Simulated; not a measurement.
The system is MnRh.

```
Rh Mn
1.0
     2.77893    0.00000    0.00000
     0.00000    2.77893    0.00000
     0.00000    0.00000    3.56000
Rh Mn
1 1
Cartesian
  1.3895 1.3895 1.7800
  0.0000 0.0000 0.0000
```

- Program: an electronic-structure code
- Task: single point
- Functional: PBE
- Potentials or basis: all-electron LAPW, scalar-relativistic
- Cutoff: 273 eV (chosen from the basis error)
- Basis error allowed: 0.001 eV/atom
- k mesh: 10 × 10 × 8
- Occupations: fermi-dirac, width 0.05 eV
- Spin: collinear spin, ferromagnetic start
- Starting moments: [0.6, 4.0] μB

On this cell: pressure 0.0 GPa; largest force under 0.003 eV/Å; net moment 3.33 μB per cell; site moments Rh +0.05; Mn +3.26 μB; band gap on the k mesh none (metal or under the smearing width).

The same run follows on a disturbed copy (atoms moved at random, drawn with an rms of 0.05 Å):

```
Rh Mn
1.0
     2.77893    0.00000    0.00000
     0.00000    2.77893    0.00000
     0.00000    0.00000    3.56000
Rh Mn
1 1
Cartesian
  1.3812 1.4236 1.7831
  -0.0280 0.0102 0.0021
```

Q: What does the disturbed cell give?

A: The energy (extrapolated to zero smearing) moves by +1.1 meV/atom; pressure 0.1 GPa; largest force 0.137 eV/Å; net moment 3.33 μB per cell; site moments Rh +0.05; Mn +3.25 μB; band gap on the k mesh none (metal or under the smearing width).

Forces in eV/Å, atoms in the order of the input:
```
Rh  -0.087 -0.106 -0.007
Mn   0.087  0.106  0.007
```

Stress tensor (GPa, compression positive):
```
 2.26  0.02  0.00
 0.02  2.25  0.00
 0.00  0.00 -4.27
```

Of two timed runs behind this (PBE single point; inputs of 2 atoms), the shorter needed 27 s of wall time and the longer 3.3 min, on 2 threads of Intel Xeon Platinum 8488C (Sapphire Rapids). Launch command: `dft run input.yaml --threads 2 --pin off --max-ram 6144MiB --backend cpu --events-out ev --progress --plain --runs-dir out`. The hosts were shared, so the times are rough. The program was a development build.
